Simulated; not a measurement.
**EuMn₂As₂**

Level of theory: DFT, PBE, scalar-relativistic, collinear spin; plane waves to 420 eV with PAW datasets, Γ-centred 8×8×4 mesh, 0.05 eV Gaussian smearing; PAW files: the program's generated set soft_2.

```xyz
5
Lattice="3.9981 0.0000 0.0000 -1.9991 3.4625 0.0000 0.0000 0.0000 7.0822" Properties=species:S:1:pos:R:3 pbc="T T T"
Eu    0.0000    0.0000    0.0000
Mn    0.0000    2.3083    4.3454
Mn    1.9991    1.1542    2.7368
As    0.0000    2.3083    1.9356
As    1.9991    1.1542    5.1466
```

The chain of runs began from a cell as deposited in COD, expanded in volume.

The geometry is fixed. Moments are started on Eu, Mn in several ways. Signs follow the order of those atoms. q is the propagation vector of an order in a doubled cell, in units of this cell's reciprocal vectors; doubled cells take an equivalent mesh or are counted from a ferromagnetic run in the same cell, unless said otherwise. Energies count from the first row, the state in which the cell was relaxed.

The starts:
- ferromagnetic
- no spin polarisation
- antiferromagnetic in the cell, signs +--
- ferrimagnetic in the cell, signs ++-
- antiparallel, q = (0, 0, 1/2), signs +++---
- antiparallel, q = (0, 1/2, 0), signs +++---
- antiparallel, q = (0, 1/2, 1/2), signs +++---

(1) Which start ends lowest?

Answer:

(1) Lowest: ferrimagnetic in the cell, signs ++-.

| start | largest typed moment (μB) | ΔE (meV/atom) | gap on the mesh (eV) | P (GPa) | final spin moments (μB) |
| --- | --- | --- | --- | --- | --- |
| ferromagnetic | 7.28* | 0.0 | metal | 0.0 | Eu 6.62; Mn 2.48; As -0.10 |
| no spin polarisation | 0.00 | 1562.8 | metal | -9.3 | none |
| antiferromagnetic in the cell, signs +-- | 7.00 | 5.4 | metal | 0.1 | Eu 6.66; Mn -2.50; As 0.07 |
| ferrimagnetic in the cell, signs ++- | 7.00 | -59.6 | metal | 4.7 | Eu 6.67; Mn 3.12, -3.10 |
| antiparallel, q = (0, 0, 1/2), signs +++--- | 7.00 | -10.1 | metal | 0.4 | Eu 6.64, -6.64; Mn 2.60, 2.50, -2.60, -2.50; As -0.10, -0.06, 0.10, 0.06 |
| antiparallel, q = (0, 1/2, 0), signs +++--- | 7.00 | -2.1 | metal | 3.2 | Eu 6.63, -6.63; Mn 2.86, -2.86 |
| antiparallel, q = (0, 1/2, 1/2), signs +++--- | 7.00 | -1.4 | metal | 2.8 | Eu 6.62, -6.62; Mn 2.82, -2.82 |

A star marks runs that didn't start from the typed moments alone: the program put its own moment for the open shell in their place.

These starts ended with a net moment, so they aren't compensated antiferromagnets: antiferromagnetic in the cell, signs +--.

The program noted a lower state or an instability beside: ferromagnetic; antiferromagnetic in the cell, signs +--; antiparallel, q = (0, 0, 1/2), signs +++---; antiparallel, q = (0, 1/2, 0), signs +++---; antiparallel, q = (0, 1/2, 1/2), signs +++---. The lower rows of the table may be what it saw.

The doubled cells keep the moments of one cell parallel, so none builds on the lowest order.

The atoms aren't at rest in: no spin polarisation (forces up to 0.43 eV/Å); antiferromagnetic in the cell, signs +-- (forces up to 0.08 eV/Å); ferrimagnetic in the cell, signs ++- (forces up to 0.26 eV/Å); antiparallel, q = (0, 0, 1/2), signs +++--- (forces up to 0.14 eV/Å); antiparallel, q = (0, 1/2, 0), signs +++--- (forces up to 0.35 eV/Å); antiparallel, q = (0, 1/2, 1/2), signs +++--- (forces up to 0.29 eV/Å), so relaxing would lower these rows.

The cell was relaxed in the state of the first row, and its shape doesn't suit: ferrimagnetic in the cell, signs ++- (uneven stress of 3.1 GPa); antiparallel, q = (0, 1/2, 1/2), signs +++--- (uneven stress of 1.0 GPa).

The row without spin polarisation prices the pairing of the open shell's electrons, not a magnetic ordering energy.

Relaxed again in its lowest state, the crystal takes 21.16 Å³/atom against the 19.61 of these rows, with moments up to 6.69 μB, and lies 95 meV/atom under the first row.

Without a U such compounds often come out with 3d moments too small and a gap closed that the real crystal has.

Only orders that fit these small cells were tried, so the real crystal's order may be another.

Without a U the 4f levels of Eu lie too near the Fermi level, so their share of the states there, and what hangs on it, is overstated. Spin–orbit coupling, which matters for such heavy elements, is left out. Site moments are of spin, integrated over atomic spheres.

A lower state of the open shells can't be excluded.

Time and hardware: 9 of the runs behind this (inputs of 5 to 10 atoms) needed 3.5 s to 2.1 min of wall time each (median 20 s), on 4 threads of AMD EPYC 7R43 (Zen 3). For example: PBE single point (7 runs, 5 to 10 atoms), 3.5 s to 2.1 min each; PBE cell relaxation (5 atoms), 20 s. Launch command: `dft run input.yaml --threads 4 --pin off --max-ram 7168MiB --backend cpu --events-out ev --progress --plain --runs-dir out`. This isn't a like-for-like benchmark. The hosts were shared, so the times are rough. The program was a development build.
